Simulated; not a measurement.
# Bi2Te2Se (R-3m): settings compared

Aim: see how the results for Bi2Te2Se move with the level of theory and the settings. Levels: revPBE, revPBE+D3(BJ), revPBE+D4. Tasks: relaxation of cell and atoms.

All numbers are computed with an electronic-structure code; they aren't measurements. Logs are shortened: lines on timing, memory, paths and dates and some standing lists are left out, and cuts for length are marked.

### Step 1. The crystal as given

It takes space group R-3m (No. 166, trigonal). Conventional cell: a = 4.322 Å, b = 4.322 Å, c = 31.757 Å, α = 90.00°, β = 90.00°, γ = 120.00°. Bi (site symmetry 3m) has 3 Te at 3.05 Å and 3 Se at 3.11 Å as nearest neighbours. Around Te (site symmetry 3m) lie 3 Bi at 3.05 Å. Se (site symmetry -3m) has 6 Bi at 3.11 Å as nearest neighbours.

The cell is a database's computed one.

### Step 2. Relaxation of cell and atoms, revPBE

input.yaml reads:

```yaml
crystal:
  lattice:
    - [2.1609687617, 1.2476358963, 10.5855712543]
    - [-2.1609687617, 1.2476358963, 10.5855712543]
    - [0.0, -2.4952717926, 10.5855712543]
  atoms:
    - { symbol: Bi, position: [0.39172124, 0.39172124, 0.39172124] }
    - { symbol: Bi, position: [0.60827876, 0.60827876, 0.60827876] }
    - { symbol: Te, position: [0.78040487, 0.78040487, 0.78040487] }
    - { symbol: Te, position: [0.21959513, 0.21959513, 0.21959513] }
    - { symbol: Se, position: [0.0, 0.0, 0.0] }
hamiltonian:
  xc: revpbe
  pseudopotentials: { kind: paw }
kpoints:
  mp_grid: { grid: [7, 7, 7] }
scf:
  occupations: { method: fermi_dirac, width: 0.05 }
output:
  forces: true
  stress: true
relax:
  f_tol: 0.01
  max_steps: 40
  cell: { stress_tol: 0.05 }
```

Potentials or basis: built-in PAW.

Command:

```sh
$ dft run input.yaml --threads 2 --pin off --max-ram 5632MiB --backend cpu --events-out ev --progress --plain --runs-dir out
```

Output:

```text
Warning: RAYON_NUM_THREADS=2 ignored (pool sized by the plan → 2); use --threads N
basis.fft_grid_basis auto: the FFT boxes are laid along the combinations [[1, 0, -1], [0, 1, -1], [0, 0, 1]] of the cell's own vectors, 4.322, 4.322 and 10.876 Å long. The dense box has 30×30×75 points. Along the cell's own vectors, as sized, it would have 75×75×75, 6.25 times as many. Of the 12 symmetry operations that the crystal satisfies within crystal.symmetry.tolerance (time reversal apart; of a slab, those that keep its plane) the dense box along the cell's own vectors carries 12, and the one as laid loses 8 of those. basis.fft_grid_basis: typed keeps the cell's own vectors: state it where this run's energies or levels are differenced outside the engine with another run's, or held beside a run that keeps those vectors.
Engine: dft, x86_64-unknown-linux-gnu
Pseudopotentials: kind: paw
Pseudopotential: Bi, paw, valence charge 15, recommended cutoff 420 eV (normal), Bi.paw
Pseudopotential: Te, paw, valence charge 16, recommended cutoff 420 eV (normal), Te.paw
Pseudopotential: Se, paw, valence charge 16, recommended cutoff 420 eV (normal), Se.paw
Functional definition: revPBE
  parameter kappa = 1.245
  parameter beta = 0.06672455060314922
  exchange = pbe_x(kappa = kappa, mu = beta*pi^2/3)
  correlation = pbe_c(beta = beta)
Crystal: 5 atoms, lattice volume = 171.239 Å³
Basis set: ecut = 420 eV, 3335 PW (Γ), FFT grids on a1−a3, a2−a3, a3, exchange–correlation on 60×60×150 points (8 copies of the dense FFT grid, shifted against one another)
Bands: 47, of which v1, the nominal top of the filled ones, is band 39 counted from 1 (38 counted from 0)
Symmetry: 12 space group operations
Space group: R-3m (ITA 166), of the structure as read, at distance tolerance 5.6e-5 Å
k-points: 44 of 343
Non-local potential: Bi, projectors of the file, l = 0: 2, l = 1: 2, l = 2: 2, l = 3: 2
Non-local potential: Te, projectors of the file, l = 0: 2, l = 1: 2, l = 2: 2, l = 3: 2
Non-local potential: Se, projectors of the file, l = 0: 2, l = 1: 2, l = 2: 3, l = 3: 1
PAW form: soft (Blöchl's): semilocal exchange-correlation on the pseudo side does not see the compensation charge
PAW frozen core: Bi, regenerated for the run's functional, and the local potential with it (the file was generated under x = pbe(κ = 0.804, μ = 0.2195149727645171), c = pbe(β = 0.06672455060314922))
PAW frozen core: Te, regenerated for the run's functional, and the local potential with it (the file was generated under x = pbe(κ = 0.804, μ = 0.2195149727645171), c = pbe(β = 0.06672455060314922))
PAW frozen core: Se, regenerated for the run's functional, and the local potential with it (the file was generated under x = pbe(κ = 0.804, μ = 0.2195149727645171), c = pbe(β = 0.06672455060314922))
PAW one-centre angular grid: Bi, 590 points (default); XC on 64 Gauss nodes
PAW one-centre angular grid: Te, 590 points (default); XC on 64 Gauss nodes
PAW one-centre angular grid: Se, 590 points (default); XC on 64 Gauss nodes
Initial density: superposition of atomic densities (neutral atoms: chi_scale 0, normalization atom), corrected by the library's trained network
Initial wavefunctions: pseudopotential atomic-orbital guess
Functional: x = revpbe(κ = 1.245, μ = 0.2195149727645171), c = pbe(β = 0.06672455060314922)
SCF iter   1: F=—  HF=-44262.735228 eV  |F-HF|=—  |Δ(HF+E_count)|=         —  Δρ=1.81e-3  dr2=4.90e-3  ethr=1.77e-3  ⟨swp⟩=8.9  Hψ=8881  notcnv=0  defer=5
preconditioner: auto → Resta (q_TF=auto, 2.393 Å⁻¹)  ε∞=4.0  [insulator: Δε(μ)=0.521 eV  Ē_g=8.648 eV  σ=0.050 eV  W_gap=0.99  n_scr=44 (ndim 8)  ℏωp=15.0 eV  f_vac=0.050  D(μ)=0.00/eV (n_scr^D=0)  ε∞_Penn≈4.0]
SCF iter   2: F=—  HF=-44262.733023 eV  |F-HF|=—  |Δ(HF+E_count)|=   2.21e-3  Δρ=8.15e-4  dr2=1.17e-3  ethr=6.28e-6  ⟨swp⟩=2.5  Hψ=4179  notcnv=0  defer=27
SCF iter   3: F=—  HF=-44262.733743 eV  |F-HF|=—  |Δ(HF+E_count)|=   7.20e-4  Δρ=4.01e-4  dr2=3.51e-4  ethr=1.50e-6  ⟨swp⟩=2.0  Hψ=2397  notcnv=0  defer=27
SCF iter   4: F=—  HF=-44262.734075 eV  |F-HF|=—  |Δ(HF+E_count)|=   3.33e-4  Δρ=1.37e-4  dr2=2.45e-4  ethr=4.50e-7  ⟨swp⟩=2.0  Hψ=2611  notcnv=0  defer=27
SCF iter   5: F=—  HF=-44262.734082 eV  |F-HF|=—  |Δ(HF+E_count)|=   6.92e-6  Δρ=6.29e-5  dr2=1.40e-5  ethr=3.14e-7  ⟨swp⟩=2.0  Hψ=2227  notcnv=0  defer=27
SCF iter   6: F=—  HF=-44262.733969 eV  |F-HF|=—  |Δ(HF+E_count)|=   1.13e-4  Δρ=2.62e-5  dr2=1.77e-6  ethr=1.79e-8  ⟨swp⟩=2.0  Hψ=3726  notcnv=0  defer=27
SCF iter   7: F=—  HF=-44262.733972 eV  |F-HF|=—  |Δ(HF+E_count)|=   3.57e-6  Δρ=8.51e-6  dr2=1.81e-7  ethr=2.26e-9  ⟨swp⟩=2.0  Hψ=3728  notcnv=0  defer=27
SCF iter   8: F=-44262.733973 eV  HF=-44262.733973 eV  |F-HF|=9.56e-8  |Δ(HF+E_count)|=   7.01e-7  Δρ=2.55e-6  dr2=1.84e-8  ethr=1.28e-10  ⟨swp⟩=5.2  Hψ=7814  notcnv=0
SCF 1 converged in 8 iterations: F = -44262.733973 eV  dr2 = 1.84e-8
[... 161 lines left out ...]
SCF iter   4: F=—  HF=-44262.837992 eV  |F-HF|=—  |Δ(HF+E_count)|=   3.77e-5  Δρ=2.78e-5  dr2=1.71e-6  ethr=3.42e-8  ⟨swp⟩=2.0  Hψ=3784  notcnv=0
SCF iter   5: F=—  HF=-44262.838144 eV  |F-HF|=—  |Δ(HF+E_count)|=   1.52e-4  Δρ=1.13e-5  dr2=2.97e-7  ethr=2.19e-9  ⟨swp⟩=2.0  Hψ=3784  notcnv=0
SCF iter   6: F=—  HF=-44262.838144 eV  |F-HF|=—  |Δ(HF+E_count)|=   2.66e-8  Δρ=3.71e-6  dr2=4.91e-8  ethr=3.81e-10  ⟨swp⟩=2.0  Hψ=3784  notcnv=0
SCF iter   7: F=—  HF=-44262.838144 eV  |F-HF|=—  |Δ(HF+E_count)|=   1.99e-8  Δρ=1.58e-6  dr2=8.02e-9  ethr=6.30e-11  ⟨swp⟩=2.0  Hψ=3777  notcnv=0
SCF iter   8: F=—  HF=-44262.838144 eV  |F-HF|=—  |Δ(HF+E_count)|=   5.90e-9  Δρ=4.06e-7  dr2=4.56e-10  ethr=1.03e-11  ⟨swp⟩=2.0  Hψ=3788  notcnv=0
SCF iter   9: F=—  HF=-44262.838144 eV  |F-HF|=—  |Δ(HF+E_count)|=  4.51e-10  Δρ=1.25e-7  dr2=4.57e-11  ethr=1.00e-12  ⟨swp⟩=4.0  Hψ=9851  notcnv=0
SCF iter  10: F=-44262.838144 eV  HF=-44262.838144 eV  |F-HF|=7.28e-12  |Δ(HF+E_count)|=  7.28e-11  Δρ=3.14e-8  dr2=3.97e-12  ethr=1.00e-12  ⟨swp⟩=5.0  Hψ=8039  notcnv=0
SCF 13 converged in 10 iterations: F = -44262.838144 eV  dr2 = 3.97e-12
relax step  13: F+E_penalty+E_count = -44262.83814423 eV  Δ(F+E_penalty+E_count) = -9.577e-5 eV  max|allowed force component| = 2.749e-3 eV/Å  Δτ_max = 0.0098 Å  P = -0.007 GPa  Ω = 217.525 Å³  energy of the carried Pulay correction = -2.300e-3 eV  (10 SCF iters, accepted)
iter 1 solved again at ethr=1.24e-6 eV; its pass at ethr=3.10e-3 eV (dr2=9.66e-4 eV) is discarded
SCF iter   1: F=—  HF=-44262.818966 eV  |F-HF|=—  |Δ(HF+E_count)|=         —  Δρ=6.79e-4  dr2=2.52e-4  ethr=1.24e-6  ⟨swp⟩=3.1  Hψ=13987  notcnv=0
preconditioner: auto → Resta (q_TF=auto, 2.300 Å⁻¹)  ε∞=3.5  [insulator: Δε(μ)=0.982 eV  Ē_g=8.409 eV  σ=0.050 eV  W_gap=1.00  n_scr=44 (ndim 8)  ℏωp=13.3 eV  f_vac=0.237  D(μ)=0.00/eV (n_scr^D=0)  ε∞_Penn≈3.5]
SCF iter   2: F=—  HF=-44262.832542 eV  |F-HF|=—  |Δ(HF+E_count)|=   1.36e-2  Δρ=3.44e-4  dr2=8.94e-5  ethr=3.23e-7  ⟨swp⟩=3.4  Hψ=3628  notcnv=0
SCF iter   3: F=—  HF=-44262.836696 eV  |F-HF|=—  |Δ(HF+E_count)|=   4.15e-3  Δρ=2.10e-4  dr2=1.09e-5  ethr=1.15e-7  ⟨swp⟩=3.0  Hψ=3436  notcnv=0  defer=1
SCF iter   4: F=—  HF=-44262.838591 eV  |F-HF|=—  |Δ(HF+E_count)|=   1.90e-3  Δρ=1.31e-4  dr2=1.20e-5  ethr=1.40e-8  ⟨swp⟩=3.1  Hψ=3480  notcnv=0  defer=2
SCF iter   5: F=—  HF=-44262.840368 eV  |F-HF|=—  |Δ(HF+E_count)|=   1.78e-3  Δρ=2.50e-5  dr2=2.07e-6  ethr=1.40e-8  ⟨swp⟩=3.1  Hψ=3433  notcnv=0  defer=2
SCF iter   6: F=—  HF=-44262.840524 eV  |F-HF|=—  |Δ(HF+E_count)|=   1.56e-4  Δρ=8.72e-6  dr2=4.37e-7  ethr=2.65e-9  ⟨swp⟩=2.0  Hψ=3802  notcnv=0  defer=2
SCF iter   7: F=—  HF=-44262.840529 eV  |F-HF|=—  |Δ(HF+E_count)|=   5.17e-6  Δρ=2.67e-6  dr2=6.54e-8  ethr=5.61e-10  ⟨swp⟩=2.0  Hψ=3778  notcnv=0  defer=2
SCF iter   8: F=—  HF=-44262.840529 eV  |F-HF|=—  |Δ(HF+E_count)|=   2.30e-7  Δρ=5.33e-7  dr2=1.24e-9  ethr=8.38e-11  ⟨swp⟩=2.1  Hψ=2563  notcnv=0  defer=2
SCF iter   9: F=—  HF=-44262.840529 eV  |F-HF|=—  |Δ(HF+E_count)|=  4.95e-10  Δρ=1.84e-7  dr2=1.74e-10  ethr=1.59e-12  ⟨swp⟩=3.0  Hψ=3935  notcnv=0  defer=2
SCF iter  10: F=—  HF=-44262.840529 eV  |F-HF|=—  |Δ(HF+E_count)|=  1.75e-10  Δρ=7.06e-8  dr2=5.05e-11  ethr=1.00e-12  ⟨swp⟩=5.0  Hψ=7948  notcnv=0
SCF iter  11: F=-44262.840529 eV  HF=-44262.840529 eV  |F-HF|=7.28e-12  |Δ(HF+E_count)|=  6.55e-11  Δρ=2.47e-8  dr2=3.22e-12  ethr=1.00e-12  ⟨swp⟩=5.0  Hψ=6630  notcnv=0
SCF 14 converged in 11 iterations: F = -44262.840529 eV  dr2 = 3.22e-12
relax step  14: F+E_penalty+E_count = -44262.84052949 eV  Δ(F+E_penalty+E_count) = -2.385e-3 eV  max|allowed force component| = 3.159e-3 eV/Å  Δτ_max = 0.0000 Å  P = -0.003 GPa  Ω = 217.525 Å³  stress off target by 1.26e-2 GPa  SCF on the basis re-selected at this cell (its energy is not comparable with the rows above)  (11 SCF iters)
basis re-selected at this cell: Δ(F+E_penalty+E_count) = -2.385e-3 eV, ΔP = +0.004 GPa vs the last step (what re-selecting the basis moved, of the pressure what is left beyond the Pulay correction that the steps carried, after the strain that the cell walked since its last selection, with what the two solves' SCF thresholds leave and, on support functions, any second-order correction that the steps lacked; it is no measure of the basis error at this ecutwfc). This SCF's stress stands 1.26e-2 GPa from its target on what of the cell is left free (relax.cell.stress_tol is 5.00e-2 GPa) and its largest allowed force component is 3.16e-3 eV/Å (relax.f_tol is 1.00e-2 eV/Å): within both
SCF converged after 11 iterations
Free energy (F): -44262.840529 eV
Harris-Foulkes:  -44262.840529 eV  (|F-HF|=7.28e-12)
Internal energy: -44262.840520 eV  (E = F + TS)
E sigma→0 (E₀):  -44262.840525 eV
Entropy (-TS):   -0.000009 eV (-0.002 meV/atom)
Fermi energy:    5.378621 eV
--- Per-component energies (eV) ---
  E_band       = -1384.959063
  E_kinetic    = 1077.460559
  E_local      = -14519.981851  (includes V_loc(G=0)·N_el)
  E_nonlocal   = -96.059618
  E_hartree    = 6928.124719
  E_xc         = -655.251265
  E_vxc        = -592.677906  (∫ρ·V_xc dr)
  E_paw        = -32600.080358  (= ΣΔE_a)
  E_vpaw       = -1109.947824  (= ΣTr[D̂ρ^β])
  E_aug_tail   = -0.001779  (compensation charges beyond the density's cutoff)
  E_ewald      = -4396.879966
  E_core_change = -0.170961  (= ΣΔE_core)
  E_smearing   = -0.000009  (= −TS)
  E_closure    = 0.000000  (closes the sum)
  Σ components = -44262.840529   (vs F -44262.840529, Δ=0.00e0)
--- Forces (eV/Å), atoms counted from 1 ---
  atom   1  Bi    -0.00000000    -0.00000000     0.00205192
  atom   2  Bi     0.00000000     0.00000000    -0.00205192
  atom   3  Te    -0.00000000    -0.00000000    -0.00315875
  atom   4  Te     0.00000000     0.00000000     0.00315875
  atom   5  Se    -0.00000000    -0.00000000     0.00000000
  max |Σ_I F_I| component: 4.34e-19 eV/Å
--- Stress (GPa, compression-positive) ---
       -0.011012       0.000000      -0.000000
        0.000000      -0.011012      -0.000000
       -0.000000      -0.000000       0.012628
  P = ⅓ Tr σ = -0.0031 GPa (-0.031 kbar)
--- Relaxed structure (12 steps of the walk, 12 accepted, 2 SCFs on fresh bases) ---
  F+E_penalty+E_count = -44262.84052949 eV   max|allowed force component| = 3.159e-3 eV/Å   (the final SCF, on the basis selected at the relaxed cell)
  cell:  # Å, volume = 217.5245 Å³
    - [2.1894857291093595, 1.2641001750881327, 13.098856199282425]
    - [-2.1894857291093595, 1.2641001750881327, 13.098856199282425]
    - [-1.893110439911547e-33, -2.5282003501762653, 13.098856199282425]
  atoms:
    - { symbol: Bi, position: [0.38129175616883715, 0.38129175616883715, 0.38129175616883715] }
    - { symbol: Bi, position: [0.6187082438311632, 0.6187082438311632, 0.6187082438311632] }
    - { symbol: Te, position: [0.7594984527277877, 0.7594984527277877, 0.7594984527277877] }
    - { symbol: Te, position: [0.2405015472722123, 0.2405015472722123, 0.2405015472722123] }
    - { symbol: Se, position: [1.311009814626406e-19, 1.3110098146264068e-19, 1.3110098146264082e-19] }
```

Run time: 4.5 min. Hardware: 2 threads of Intel Xeon at 2.50GHz (Skylake/Cascade Lake), shared host; peak memory 0.76 GiB.

What came out:

- Free energy: -44262.8405 eV
- Relaxed volume: 43.50 Å³/atom
- Relaxed cell: a = 13.341 Å, b = 13.341 Å, c = 13.341 Å, α = 18.89°, β = 18.89°, γ = 18.89°
- Space group after relaxing (to 0.05 Å): R-3m (No. 166)
- Energy gained by relaxing: 21.3 meV/atom
- Ionic steps: 14
- Pressure after relaxing: 0.0 GPa
- Largest force after relaxing: 0.003 eV/Å
- Band gap on the k mesh: 0.99 eV

Forces in eV/Å, atoms in the order of the input:
```
Bi   0.000  0.000  0.002
Bi   0.000  0.000 -0.002
Te   0.000  0.000 -0.003
Te   0.000  0.000  0.003
Se   0.000  0.000  0.000
```

Step by step:
```
step  energy change (eV)  largest force (eV/Å)  volume (Å³)
   1              0.0000                0.1644       171.24
   2             -0.0460                0.0866       185.59
   3             -0.0617                0.0170       185.97
   4             -0.0780                0.0256       189.82
   5             -0.0876                0.0282       197.86
   6             -0.0876                0.0290       200.33
   7             -0.0880                0.0009       199.46
   8             -0.0960                0.0014       199.46
   9             -0.0997                0.0428       203.75
  10             -0.1037                0.0397       211.75
  11             -0.1042                0.0019       214.22
  12             -0.1041                0.0089       218.05
  13             -0.1042                0.0027       217.52
  14             -0.1066                0.0032       217.52
```

Final structure:
```
CELL_PARAMETERS angstrom
2.18949 1.26410 13.09886
-2.18949 1.26410 13.09886
0.00000 -2.52820 13.09886
ATOMIC_POSITIONS crystal
Bi 0.38129 0.38129 0.38129
Bi 0.61871 0.61871 0.61871
Te 0.75950 0.75950 0.75950
Te 0.24050 0.24050 0.24050
Se 0.00000 0.00000 0.00000
```

Caveat: the volume moved by over 15 %; odd divisions of the mesh miss points on the zone boundary, where band edges often lie, so the gap on the mesh can be too wide; the plane-wave basis is chosen anew once the cell has moved, so the energies of steps on either side of that aren't comparable; spin-orbit coupling is left out, which as a rule narrows the gap of such compounds by several tenths of an eV; the PAW data sets come from PBE, with cores solved anew for the run's functional, which leaves a small shift of forces and pressure.

### Step 3. Relaxation of cell and atoms, revPBE+D3(BJ)

input.yaml, as its differences from that of step 2:

```diff
@@ -14,2 +14,3 @@
   pseudopotentials: { kind: paw }
+  dispersion: d3bj
 kpoints:
@@ -21,2 +22,6 @@
   stress: true
+  write_density: true
+  write_potential: true
+  elf: true
+  volumetric_format: npy
 relax:
```

Potentials or basis: built-in PAW.

Command:

```sh
$ dft run input.yaml --threads 2 --pin off --max-ram 5632MiB --backend cpu --events-out ev --progress --plain --runs-dir out
```

Run time: 2.4 min. Hardware: 2 threads of Intel Xeon at 2.50GHz (Skylake/Cascade Lake), shared host; peak memory 0.69 GiB.

It converged, with:

- Free energy: -44266.6969 eV
- Relaxed volume: 30.96 Å³/atom
- Relaxed cell: a = 10.104 Å, b = 10.104 Å, c = 10.104 Å, α = 24.41°, β = 24.41°, γ = 24.41°
- Space group after relaxing (to 0.05 Å): R-3m (No. 166)
- Energy gained by relaxing: 32.6 meV/atom
- Ionic steps: 7
- Pressure after relaxing: 0.0 GPa
- Band gap on the k mesh: 0.06 eV, direct

The path:
```tsv
step	energy change (eV)	largest force (eV/Å)	volume (Å³)
1	0.0000	0.1409	171.24
2	-0.1259	0.2321	156.47
3	-0.1523	0.0757	152.02
4	-0.1647	0.0490	155.17
5	-0.1652	0.0240	154.88
6	-0.1653	0.0013	154.82
7	-0.1630	0.0011	154.82
```

Final structure:
```yaml
crystal:
  lattice:
    - [2.13572, 1.23306, 9.79843]
    - [-2.13572, 1.23306, 9.79843]
    - [0.00000, -2.46612, 9.79843]
  atoms:
    - { symbol: Bi, position: [0.39536, 0.39536, 0.39536] }
    - { symbol: Bi, position: [0.60464, 0.60464, 0.60464] }
    - { symbol: Te, position: [0.78909, 0.78909, 0.78909] }
    - { symbol: Te, position: [0.21091, 0.21091, 0.21091] }
    - { symbol: Se, position: [0.00000, 0.00000, 0.00000] }
```

Levels at points of the mesh, in eV from the valence-band top:
```csv
k point,band 37,band 38,band 39,band 40,band 41,band 42
"(0.00, 0.00, 0.00)",-1.04,-1.04,0.00,0.06,0.72,0.72
```

Caveat: odd divisions of the mesh miss points on the zone boundary, where band edges often lie, so the gap on the mesh can be too wide; the plane-wave basis is chosen anew once the cell has moved, so the energies of steps on either side of that aren't comparable; spin-orbit coupling is left out, which as a rule narrows the gap of such compounds by several tenths of an eV; the PAW data sets come from PBE, with cores solved anew for the run's functional, which leaves a small shift of forces and pressure. A k mesh can miss the band edges.

(Continued in part 2 of 2.)
